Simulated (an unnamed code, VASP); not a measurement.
Two plane-wave programs on MgSb

Contents of INCAR:

```
SYSTEM = MgSb
  PREC = Accurate
  ENCUT = 520
  EDIFF = 1E-7
  ISMEAR = -1
  SIGMA = 0.05
  LREAL = .FALSE.
  LASPH = .TRUE.
  NELM = 80
  ALGO = Normal
  ISIF = 2
  LWAVE = .FALSE.
  LCHARG = .FALSE.
  GGA = PE
  NBANDS = 10
```

File KPOINTS:

```
Automatic mesh
0
G
  8 8 6
  0 0 0
```

Contents of POSCAR:

```
MgSb
1.0
    3.7450131271      0.0000000000      0.0000000000
   -1.8725065636      3.2432765057      0.0000000000
    0.0000000000      0.0000000000      4.3951381781
Sb Mg
1 1
Direct
    0.6666666667      0.3333333333      0.5000000000
    0.0000000000      0.0000000000      0.0000000000
```

The input input.yaml:

```yaml
crystal:
  lattice:
    - [3.7450131271, 0.0, 0.0]
    - [-1.8725065636, 3.2432765057, 0.0]
    - [0.0, 0.0, 4.3951381781]
  atoms:
    - { symbol: Sb, position: [0.6666666667, 0.3333333333, 0.5] }
    - { symbol: Mg, position: [0.0, 0.0, 0.0] }
hamiltonian:
  xc: pbe
  pseudopotentials: { kind: paw }
kpoints:
  mp_grid: { grid: [8, 8, 6] }
scf:
  occupations: { method: fermi_dirac, width: 0.05 }
output:
  forces: true
  stress: true
  eigenvalues: true
  write_density: true
  write_potential: true
  elf: true
  volumetric_format: npy
```

Change from the starting cell: volume scaled by 1.04.

Alike in both runs: task single point; functional PBE; k mesh 8 × 8 × 6; occupations fermi-dirac, width 0.05 eV; no spin polarisation.

```csv
,VASP,unnamed code
version,VASP 6.6.1,unnamed code
potentials or method,"VASP PAW PBE potentials, release 64 (Sb, Mg)",unnamed-code PAW
plane-wave cutoff (eV),520,420
valence electrons in the cell,7,25
```

|  | VASP | unnamed code | unnamed code less VASP |
| --- | --- | --- | --- |
| gap on the k mesh at the Fermi level (eV) | none | none | - |
| pressure (GPa) | -1.9 | -1.8 | +0.03 |
| largest component of the traceless stress (GPa) | 0.44 | 0.44 | +0.006 |

A gap of «none» marks a metal or a gap that the smearing closes. The two sets of potentials don't hold the same shells in valence.

The runs have no spin-orbit coupling, so splittings on Sb are missing.

Time and hardware:

|  | VASP | unnamed code |
| --- | --- | --- |
| wall time | not given | 2.4 s |
| run on | 1 core | 2 threads |
| processor | AMD EPYC 9R45 (Zen 5) | Arm Neoverse V1 |
| launch command | `mpirun -np 1 vasp_std > vasp.out` | `dft run input.yaml --threads 2 --pin off --max-ram 5120MiB --backend cpu --events-out ev --progress --plain --runs-dir out` |

Each run was timed once on a host shared with other jobs, which can slow it. A time includes anything else that the run computed. The unnamed code was a development build.
